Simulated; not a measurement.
**NbP$_{2}$: why energy differences converge before total energies**

The calculation used DFT PBEsol, scalar-relativistic, plane waves, PAW.

```yaml
crystal:
  lattice:
    - [4.44400, -1.65186, 0.00000]
    - [4.44400, 1.65186, 0.00000]
    - [-3.68224, 0.00000, 6.62289]
  atoms:
    - { symbol: Nb, position: [0.84015, 0.84015, 0.79883] }
    - { symbol: Nb, position: [0.15985, 0.15985, 0.20117] }
    - { symbol: P, position: [0.59729, 0.59729, 0.90152] }
    - { symbol: P, position: [0.40271, 0.40271, 0.09848] }
    - { symbol: P, position: [0.13268, 0.13268, 0.52639] }
    - { symbol: P, position: [0.86732, 0.86732, 0.47361] }
```

The Γ-centred k-mesh is 12×12×6 and the occupation rule is Gaussian smearing, 0.1 eV. The spin treatment is unpolarised.

A second cell has all atoms moved and the lattice slightly strained:

```yaml
crystal:
  lattice:
    - [4.40107, -1.62561, 0.00555]
    - [4.40291, 1.63055, -0.03225]
    - [-3.66733, -0.07784, 6.63144]
  atoms:
    - { symbol: Nb, position: [0.81330, 0.83945, 0.78375] }
    - { symbol: Nb, position: [0.19668, 0.14227, 0.21302] }
    - { symbol: P, position: [0.60010, 0.60542, 0.89413] }
    - { symbol: P, position: [0.39002, 0.42011, 0.08932] }
    - { symbol: P, position: [0.17155, 0.13572, 0.54861] }
    - { symbol: P, position: [0.72570, 0.97039, 0.45971] }
```

It ran on a 10×10×4 mesh, another than the first cell's, which shifts the difference by nearly the same amount at every cutoff. Both were run at several values of the cutoff; energies per atom at zero smearing, errors against the largest value (600 eV), which isn't proved converged itself.

```
cutoff error, first cell (meV) error, second cell (meV)
200 eV                  1204.22                   1202.68
250 eV                   244.17                    247.18
300 eV                    39.17                     41.15
350 eV                     5.48                      5.84
420 eV                     0.52                      0.57
```

At the largest value the second cell lies 346.82 meV/atom above the first. What is the error of that difference at each value, and where does each quantity come within 1 meV/atom?

The error of the difference is the second cell's error less the first's:
```
cutoff difference (meV) its error (meV)
200 eV            345.28            -1.54
250 eV            349.83             3.01
300 eV            348.81             1.98
350 eV            347.18             0.36
420 eV            346.86             0.04
```

The first cell's total energy stays within 1 meV/atom from 420 eV on, the difference from 350 eV on. Most of the error cancels, by a factor of about 20 in the median. A missing short wave mostly misdescribes the region near each nucleus, which both cells share; what doesn't cancel comes largely from the change of volume and bonding.

Timing: 12 timed runs behind this (PBEsol single point; inputs of 6 atoms) took 17 to 90 s of wall time each (median 39 s), on one thread of Arm Neoverse V2 or Intel Xeon Platinum 8259CL (Skylake/Cascade Lake). Launch command: `dft run input.yaml --threads 1 --pin off --max-ram 2560MiB --backend cpu --events-out ev --progress --plain --runs-dir out`. The hosts were shared, and the program was a development build.
